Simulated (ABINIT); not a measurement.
The system is Mg2Ge.

```
Ge Mg
1.0
     0.00000    3.18900    3.18900
     3.18900    0.00000    3.18900
     3.18900    3.18900    0.00000
Ge Mg
1 2
Cartesian
  0.0000 0.0000 0.0000
  4.7835 4.7835 4.7835
  1.5945 1.5945 1.5945
```

Base run:

- Program: ABINIT 10.8.3 (patched build)
- Functional: PBE
- Potentials or basis: JTH PAW PBE v2.0
- Cutoff: 599 eV
- k mesh: 7 × 7 × 7
- Occupations: fermi-dirac, width 0.05 eV
- Spin: no spin polarisation

Its results: band gap on the k mesh 0.29 eV, indirect (least direct gap 1.05 eV); pressure 0.8 GPa.

Problem. The run is repeated on the same cell with these changes: functional from PBE to PBEsol. What comes out?

Solution. Band gap on the k mesh 0.23 eV, indirect (least direct gap 1.00 eV); pressure -0.6 GPa.

PBEsol binds more tightly than PBE, so the same cell stands under less pressure.

Caveats: the mesh misses the band edges, which the band path finds closer together; the PAW data sets were made with another functional, which shifts forces and pressure a little (some runs).

Wall-clock times with 3 atoms in the input: PBE band structure, 3.3 min; PBEsol band structure, 4 min. They ran on one thread of Intel Xeon Platinum 8259CL (Skylake/Cascade Lake). Launch command: `abinit run.abi > log 2>&1`. The times give a sense of scale, and aren't a controlled comparison. The hosts were shared with other jobs.
